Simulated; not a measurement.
Input for the program (plane-wave DFT, PAW):

```yaml
crystal:
  lattice:
    - [-1.5874951214, 1.5874951214, 3.9488895097]
    - [1.5874951214, -1.5874951214, 3.9488895097]
    - [1.5874951214, 1.5874951214, -3.9488895097]
  atoms:
    - { symbol: Ta, position: [0.0, 0.0, 0.0] }
    - { symbol: Ni, position: [0.3339465185, 0.3339465185, 0.0] }
    - { symbol: Ni, position: [0.6660534815, 0.6660534815, 0.0] }
basis:
  ecutwfc: 420
kpoints:
  mp_grid: { grid: [18, 18, 18] }
  band_path:
    path:
      - [[0.0, 0.0, 0.0], [0.0, 0.0, 0.5], [0.25, 0.25, 0.25], [0.0, 0.5, 0.0], [0.0, 0.0, 0.0], [0.5, 0.5, -0.5], [0.29040311, 0.70959689, -0.29040311]]
      - [[-0.29040311, 0.29040311, 0.29040311], [0.0, 0.0, 0.0]]
      - [[0.0, 0.0, 0.5], [-0.08080623, 0.08080623, 0.5]]
      - [[0.5, 0.5, -0.08080623], [0.5, 0.5, -0.5]]
    npoints: 14
hamiltonian:
  xc: pbe
scf:
  occupations: { method: gaussian, width: 0.1 }
  n_extra_bands: 7
output:
  forces: true
  stress: true
  eigenvalues: true
  populations: true
  dos: { projected: true, de: 0.02, nscf_kmesh: { grid: [27, 27, 27] } }
  bader: true
  write_density: true
  write_potential: true
  elf: true
  volumetric_format: npy
```

Command:
```bash
dft run input.yaml --threads 1 --pin off --max-ram 2560MiB --backend cpu --events-out ev --progress --plain --runs-dir out
```

Theory: DFT PBE, scalar-relativistic, plane waves, PAW.

Part of what the program printed, abridged:

```
scf.n_extra_bands = 7 over 25 filled bands (N_el = 49.0): the run solves 32 bands
Pseudopotentials: kind: paw
Pseudopotential: Ta, paw, valence charge 13, recommended cutoff 420 eV (normal)
Pseudopotential: Ni, paw, valence charge 18, recommended cutoff 420 eV (normal)
Functional definition: PBE
Crystal: 3 atoms, lattice volume = 39.807 Å³
Basis set: ecut = 420 eV, 769 PW (Γ), exchange–correlation on 64×64×64 points (8 copies of the dense FFT grid, shifted against one another)
Bands: 32, of which v1, the nominal top of the filled ones, is band 25 counted from 1 (24 counted from 0)
Symmetry: 16 space group operations
Space group: I4/mmm (ITA 139), of the structure as read, at distance tolerance 3.4e-5 Å
k-points: 480 of 5832
Initial density: superposition of atomic densities (neutral atoms: chi_scale 0, normalization atom), corrected by the library's trained network
Initial wavefunctions: pseudopotential atomic-orbital guess
Functional: x = pbe(κ = 0.804, μ = 0.21951497), c = pbe(β = 0.06672455)
SCF iter   1: F=—  HF=-21612.727999 eV  |F-HF|=—  |Δ(HF+E_count)|=         —  Δρ=3.38e-3  dr2=3.55e-3  ethr=1.77e-3  ⟨swp⟩=5.4  Hψ=53278  notcnv=0
SCF iter   2: F=—  HF=-21612.729949 eV  |F-HF|=—  |Δ(HF+E_count)|=   1.95e-3  Δρ=1.91e-3  dr2=1.20e-3  ethr=7.24e-6  ⟨swp⟩=2.0  Hψ=30935  notcnv=0
SCF iter   3: F=—  HF=-21612.729921 eV  |F-HF|=—  |Δ(HF+E_count)|=   2.80e-5  Δρ=7.53e-4  dr2=2.11e-4  ethr=2.45e-6  ⟨swp⟩=1.8  Hψ=17207  notcnv=0
SCF iter   4: F=—  HF=-21612.729901 eV  |F-HF|=—  |Δ(HF+E_count)|=   2.00e-5  Δρ=2.30e-4  dr2=1.75e-5  ethr=4.31e-7  ⟨swp⟩=1.0  Hψ=14399  notcnv=0
SCF iter   5: F=—  HF=-21612.729904 eV  |F-HF|=—  |Δ(HF+E_count)|=   3.17e-6  Δρ=2.35e-5  dr2=1.06e-7  ethr=3.58e-8  ⟨swp⟩=2.0  Hψ=18019  notcnv=0
SCF iter   6: F=-21612.729904 eV  HF=-21612.729904 eV  |F-HF|=6.64e-8  |Δ(HF+E_count)|=   5.63e-9  Δρ=1.58e-5  dr2=7.96e-8  ethr=2.04e-10  ⟨swp⟩=11.5  Hψ=109868  notcnv=0
SCF 1 converged in 6 iterations: F = -21612.729904 eV  dr2 = 7.96e-8
SCF converged after 6 iterations
Free energy (F): -21612.729904 eV
Harris-Foulkes:  -21612.729904 eV  (|F-HF|=6.64e-8)
Internal energy: -21612.723123 eV  (E = F + TS)
E sigma→0 (E₀):  -21612.726514 eV
Entropy (-TS):   -0.006781 eV (-2.260 meV/atom)
Fermi energy:    18.720908 eV
--- Per-component energies (eV) ---
  E_band       = -668.399834
  E_kinetic    = 931.841655
  E_local      = -8077.848655  (includes V_loc(G=0)·N_el)
  E_nonlocal   = 1282.310601
  E_hartree    = 3390.641770
  E_xc         = -388.942033
  E_vxc        = -423.898765  (∫ρ·V_xc dr)
  E_paw        = -11654.982252  (= ΣΔE_a)
  E_vpaw       = -1162.117666  (= ΣTr[D̂ρ^β])
  E_aug_tail   = 0.001142  (compensation charges beyond the density's cutoff)
  E_ewald      = -7095.745352
  E_smearing   = -0.006781  (= −TS)
--- Forces (eV/Å), atoms counted from 1 ---
  atom   1  Ta     0.00000000     0.00000000     0.00000000
  atom   2  Ni     0.00000000     0.00000000     0.00004618
  atom   3  Ni     0.00000000     0.00000000    -0.00004618
--- Stress (GPa, compression-positive) ---
       -0.005804       0.000000       0.000000
        0.000000      -0.005804       0.000000
        0.000000       0.000000       0.011974
  P = ⅓ Tr σ = 0.0001 GPa (0.001 kbar)
--- Band table (eV; the first three rows and the last of 480) ---
  k-point 0: bands = ["-84.5847", "-84.5701", "-49.3840", "-45.0312", "-44.9753", "-44.9753", "-44.9731", "-44.9353", "-44.9353", "-15.8763", "-15.7618", "-15.7618", "9.8040", "15.1553", "15.1924", "15.6358", "15.9637", "16.1394", "16.8858", "16.8858", "16.8911", "16.8911", "17.4416", "17.6776", "19.2250", "19.5699", "19.5699", "22.3469", "22.9590", "27.8645", "30.1107", "30.1107"]
  k-point 1: bands = ["-84.5845", "-84.5703", "-49.3833", "-45.0312", "-44.9795", "-44.9757", "-44.9680", "-44.9365", "-44.9353", "-15.8744", "-15.7710", "-15.7701", "9.9243", "15.1919", "15.2231", "15.6205", "15.9537", "16.1516", "16.8179", "16.8521", "16.8869", "16.9308", "17.4618", "17.5800", "19.2373", "19.5195", "19.6450", "22.2435", "23.1638", "27.8409", "29.7380", "30.0288"]
  k-point 2: bands = ["-84.5839", "-84.5707", "-49.3812", "-45.0311", "-44.9833", "-44.9767", "-44.9614", "-44.9399", "-44.9353", "-15.8690", "-15.7972", "-15.7940", "10.2764", "15.2859", "15.3112", "15.5820", "15.8983", "16.1833", "16.6463", "16.7117", "16.8860", "17.0401", "17.4893", "17.5021", "19.2868", "19.3723", "19.7762", "21.9250", "23.6830", "27.7945", "29.1475", "29.2717"]
  k-point 479: bands = ["-84.5819", "-84.5729", "-49.3858", "-45.0029", "-44.9983", "-44.9785", "-44.9785", "-44.9321", "-44.9321", "-15.8937", "-15.7611", "-15.7611", "12.0476", "13.0114", "14.1484", "14.5864", "16.4607", "16.4607", "16.6113", "16.9094", "16.9094", "17.1262", "17.1495", "17.9384", "18.9426", "21.4262", "21.4262", "21.4343", "22.3773", "25.2011", "25.2011", "30.8868"]
--- Löwdin populations: 3 sites ---
  site symbol q [e]
     0     Ta     12.9657
     1     Ni     17.7420
     2     Ni     17.7420
  spilling = 0.011230 (of n_electrons = 49.000000)
--- Bader charges: 3 sites ---
  site symbol charge [e]  shift [e]
     0     Ta      1.1695     0.0004
     1     Ni     -0.5849     0.0002
     2     Ni     -0.5846     0.0002
  estimated error of the sums over rays = 7.9e-4 e
```

The run converged.

It took 65 s on 1 thread of AMD EPYC 9R45 96-Core Processor (Zen 5) (shared host), peak memory 1.3 GiB.

Spin-orbit coupling is left out, which matters for the bands of heavy elements.